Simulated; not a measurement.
## Sb: what changed settings do

The reference input for the program (plane-wave DFT with PAW):

```yaml
crystal:
  lattice:
    - [3.122402, 0.0, 0.0]
    - [0.0, 4.347518, 0.0]
    - [-0.038915, 0.0, 4.405852]
  atoms:
    - { symbol: Sb, position: [0.988611, 0.75, 0.758834] }
    - { symbol: Sb, position: [0.011389, 0.25, 0.241166] }
basis:
  ecutwfc: 420
kpoints:
  mp_grid: { grid: [6, 4, 4] }
hamiltonian:
  xc: pbe
scf:
  occupations: { method: gaussian, width: 0.1 }
output:
  forces: true
  stress: true
  eigenvalues: true
```

Command:

```bash
dft run input.yaml --threads 1 --pin off --max-ram 1331MiB --backend cpu --events-out ev --progress --plain --runs-dir out
```

The run converges in 6 SCF iterations on 42 irreducible k-points: pressure 0.78 GPa, largest force 0.063 eV/Å, no gap.

The inputs are trials, many of them unsound on purpose. Their numbers show the effect of the settings and aren't properties of the material. Each trial's input is given as a difference from the reference's; energies are extrapolated to zero smearing where there is one, and pressure is positive in compression. Charged cells sit in a uniform background, and their pressures hang on that convention.

Trial 1:

```diff
+total_charge: 0.1
 basis:
-  ecutwfc: 420
+  ecutwfc: 150
 scf:
-  occupations: { method: gaussian, width: 0.1 }
+  occupations: { method: methfessel_paxton, width: 0.098 }
+accuracy: medium
+magnetization:
+  spin_polarized: true
```

The run converges in 10 SCF iterations on 42 irreducible k-points: pressure -9.82 GPa (with the neutralising background of the charged cell) (unreliable at so low a cutoff), largest force 2.246 eV/Å (unreliable too), no gap, cell moment 0.00 μB. It warns that the cutoff lies under the recommended one, 420 eV for these potentials; that no starting moments were given; that the state wasn't tested for a lower one.

Trial 2:

```diff
 basis:
-  ecutwfc: 420
+  ecutwfc: 160
 kpoints:
-  mp_grid: { grid: [6, 4, 4] }
+  mp_grid: { grid: [8, 6, 6] }
 hamiltonian:
-  xc: pbe
+  xc: lda
```

The run converges in 8 SCF iterations on 104 irreducible k-points: pressure 4.81 GPa (unreliable at so low a cutoff), largest force 2.219 eV/Å (unreliable too), no gap. It warns that the cutoff lies under the recommended one, 420 eV for these potentials.

Trial 3:

```diff
 kpoints:
-  mp_grid: { grid: [6, 4, 4] }
+  mp_grid: { grid: [1, 1, 3] }
+magnetization:
+  spin_polarized: true
+  initial_magnetization: 2.0
```

The run converges in 14 SCF iterations on 2 irreducible k-points: energy 486 meV per atom above the reference, pressure -4.07 GPa, largest force 0.721 eV/Å, no gap, cell moment 0.67 μB. It warns that the state wasn't tested for a lower one.

Trial 4:

```diff
+total_charge: 1
 kpoints:
+  band_path: { path: ["Γ", Z9, X], npoints: 5 }
 hamiltonian:
-  xc: pbe
+  xc: pbesol
+  dispersion: d3bj
 scf:
-  occupations: { method: gaussian, width: 0.1 }
+  occupations: { method: fixed, width: 0.1 }
+  max_iter: 60
```

The program refuses the input:

```text
Error: YAML parse error: error: line 14 column 22: kpoints.band_path.path[1]: unknown high-symmetry label `Z9` — for an off-label point use a fractional reciprocal coordinate `[kx, ky, kz]`, each a number such as 0.5 or 1/3
```

Next try, with these keys changed back:

```diff
 kpoints:
-  band_path: { path: ["Γ", Z9, X], npoints: 5 }
```

The program refuses the input:

```text
Error: inconsistent input (scf.occupations.method, magnetization): a σ = 0 step fill (method: fixed, or a smearing width below the step floor) cannot realise an odd electron count (29) without a locked total moment — the per-k integer fill puts the same N_el/2 bands in each spin channel …
```

Next try, with these keys changed back:

```diff
 scf:
-  occupations: { method: fixed, width: 0.1 }
+  occupations: { method: gaussian, width: 0.1 }
```

The run converges in 7 SCF iterations on 42 irreducible k-points: pressure -4.90 GPa (with the neutralising background of the charged cell), largest force 0.129 eV/Å, no gap.

Trial 5:

```diff
 basis:
-  ecutwfc: 420
+  ecutwfc: 370
 hamiltonian:
-  xc: pbe
+  xc: pbesol
```

The run converges in 7 SCF iterations on 42 irreducible k-points: pressure -1.88 GPa, largest force 0.054 eV/Å, no gap. It warns that the cutoff lies under the recommended one, 420 eV for these potentials.

Trial 6:

```diff
 basis:
-  ecutwfc: 420
+  ecutwfc: "17 Ha"
 hamiltonian:
+  dispersion: none
 scf:
-  occupations: { method: gaussian, width: 0.1 }
+  occupations: { method: cold, width: "0.01 Ry" }
+  convergence: { dr2_threshold: "1e-3 eV" }
```

The run converges in 3 SCF iterations on 42 irreducible k-points: pressure 0.82 GPa, largest force 0.059 eV/Å, no gap. It warns that the SCF threshold is loose for the forces; that not every printed level is settled; that the SCF threshold is loose for the stress.

Trial 7 (one atom moved):

```diff
 crystal:
   atoms:
-    - { symbol: Sb, position: [0.011389, 0.25, 0.241166] }
+    - { symbol: Sb, position: [0.0754422513, 0.25, 0.241166] }
-basis:
-  ecutwfc: 420
+basis: {}
 kpoints:
-  mp_grid: { grid: [6, 4, 4] }
+  mp_grid: { grid: [2, 2, 2] }
 scf:
-  occupations: { method: gaussian, width: 0.1 }
+  occupations: { method: cold, width: 0.043 }
 output:
+  populations: true
```

The run converges in 7 SCF iterations on 8 irreducible k-points: energy 484 meV per atom below the reference, pressure -1.15 GPa, largest force 0.674 eV/Å, no gap.

Trial 8:

```diff
 crystal:
+  symmetry: { detect: false }
 kpoints:
-  mp_grid: { grid: [6, 4, 4] }
+  mp_grid: { grid: [4, 1, 4] }
 scf:
+  n_extra_bands: 5
```

The run converges in 7 SCF iterations on 10 irreducible k-points: energy 1.30 eV per atom above the reference, pressure 8.14 GPa, largest force 0.426 eV/Å, no gap.

Trial 9:

```diff
 crystal:
   lattice:
-    - [3.122402, 0.0, 0.0]
-    - [0.0, 4.347518, 0.0]
-    - [-0.038915, 0.0, 4.405852]
+    - [3.1735980173, 0.0, 0.0]
+    - [0.0, 4.4188014564, 0.0]
+    - [-0.0395530642, 0.0, 4.4780919215]
 scf:
+  max_iter: 8
+  convergence: { dr2_threshold: "1e-19 eV" }
```

The run stops unconverged after 8 SCF iterations:

```text
Error: did not converge after 8 iterations: dr2 = 1.77e-11 (threshold 1.00e-19), under the density mixer `msr1`, which `scf.mixing.algorithm: auto` chose by the deck's other keys (type `scf.mixing.algorithm: msr1` to keep it); raise `scf.max_iter`, which need not help a stalled SCF …
```

Next try, with these keys changed back:

```diff
 scf:
-  max_iter: 8
-  convergence: { dr2_threshold: "1e-19 eV" }
+  max_iter: 64
```

The run converges in 6 SCF iterations on 42 irreducible k-points: energy 5.12 meV per atom above the reference, pressure -1.81 GPa, largest force 0.034 eV/Å, no gap.

Trial 10:

```diff
 scf:
-  occupations: { method: gaussian, width: 0.1 }
+  occupations: { method: tetrahedron_uncorrected }
```

The run converges in 7 SCF iterations on 42 irreducible k-points: energy 225 meV per atom above the reference, pressure 1.62 GPa, largest force 0.139 eV/Å, no gap. It warns that the printed bands weren't solved further after the SCF.

Time and hardware: 12 of the runs behind this (inputs of 2 atoms; 1 unconverged or failed) lasted 2.4 to 7 s of wall time each (median 5.3 s), on one thread (processor not recorded). Of these: PBE single point (7 runs), 2.4 to 7 s each; LDA single point, 4.8 s; PBEsol single point, 5.4 s; PBEsol+D3(BJ) single point, 6.4 s. Each time covers all that its run computed. The program was a development build.
